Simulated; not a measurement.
## Computed properties of HfGeS

```
Hf Ge S
1.0
     3.61000    0.00000    0.00000
     0.00000    3.61000    0.00000
     0.00000    0.00000    7.94000
Hf Ge S
2 2 2
Direct
  0.00000 0.50000 0.27500
  0.50000 0.00000 0.72500
  0.00000 0.00000 0.00000
  0.50000 0.50000 0.00000
  0.00000 0.50000 0.61700
  0.50000 0.00000 0.38300
```

Atom numbers follow the list: Hf1, Hf2, Ge3, Ge4, S5, S6.

The cell is COD entry 1538439, as deposited and not checked against the literature; nothing was relaxed.

No spin–orbit coupling, which matters for the heavy atoms here.

Methods: DFT, PBE, all-electron LAPW, scalar-relativistic; DFT, PBE, PAW with the program's default frozen-core files, scalar-relativistic.

For LAPW: a Γ-centred 7×7×3 k mesh, Fermi–Dirac smearing of 0.02 eV, basis error target 0.5 meV/atom, no spin polarisation. PAW takes a cutoff of 420 eV at this cell. The runs share mesh, smearing and spin set-up. Values come from LAPW unless marked.

- Density of states at the Fermi level (0.2 eV bin): 0.26 states/eV per cell
- Volume per atom: 17.25 Å³

Problem. Give the computed value. Bader charges (from the PAW run).

Solution. Hf1 +1.76, Ge3 -0.58, S5 -1.18 e.

Problem. Give the computed value. Pressure at this cell.

Solution. 28.3 kbar.

Problem. Give the computed value. Largest force.

Solution. 0.164 eV/Å on S5.

Problem. Predict this quantity. Löwdin charges (with 0.22 e of the cell spilling out of the atomic basis, so their sizes and signs hang on that basis).

Solution. Hf1 0.49, Ge3 -0.14, S5 -0.23 e.

Problem. Predict this quantity. Band gap.

Solution. none: bands cross the Fermi level, a metal.

Problem. Predict this quantity. Stress xx, yy, zz (compression positive).

Solution. 2.81, 2.81, 2.88 GPa.

Run times: of two timed runs behind this (inputs of 6 atoms), the shorter needed 27 s of wall time and the longer 82 s, on 2 threads (processor not recorded). The program was a development build.
